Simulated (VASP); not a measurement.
Input of a VASP 6.6.1 run:

File INCAR:

```
SYSTEM = TiNi
ALGO = Normal
EDIFF = 1E-6
ENCUT = 520
GGA = PE
ISIF = 2
ISMEAR = -1
LASPH = .True.
LCHARG = .False.
LDAU = .True.
LDAUJ = 0 0
LDAUL = 2 2
LDAUPRINT = 1
LDAUTYPE = 2
LDAUU = 4 6
LMAXMIX = 4
LNONCOLLINEAR = .True.
LORBIT = 11
LREAL = .False.
LWAVE = .False.
MAGMOM = 1 0 0 -1 0 0
NBANDS = 34
NELM = 100
PREC = Accurate
SIGMA = 0.05
```

File KPOINTS:

```
k-points
0
Gamma
  7 7 7
  0 0 0
```

The input POSCAR:

```
TiNi
1.0
    2.9880661300      0.0000000000      0.0000000000
    0.0000000000      2.9880661300      0.0000000000
    0.0000000000      0.0000000000      2.9880661300
Ni Ti
1 1
Direct
    0.0000000000      0.0000000000      0.0000000000
    0.5000000000      0.5000000000      0.5000000000
```

Potentials or basis: VASP PAW PBE potentials, release 64 (Ni, Ti_sv).

The run is started by

```bash
$ cat potpaw_PBE.64/Ni/POTCAR potpaw_PBE.64/Ti_sv/POTCAR > POTCAR
$ mpirun -np 1 vasp_ncl > vasp.out
```

**Question.** Predict the pressure.

**Answer.** 10.0 GPa.

**Question.** Estimate the band gap on the k mesh.

**Answer.** None (metal or under the smearing width).

**Question.** What does it give for the net moment?

**Answer.** 0.25 μB per cell.

Moments on the atoms (μB; x, y, z):
```
Ni  -0.03  0.00  0.00
Ti   0.23  0.00  0.00
```

Caveat: the U is typed as a test and isn't derived for this compound. The state reached can hang on the start; a lower one may exist.

Cost: the PBE+U single point behind this (2 atoms in its input) took 88 s (wall time) on one MPI rank of Intel Xeon Platinum 8488C (Sapphire Rapids). The host was shared with other jobs, which can slow a run.
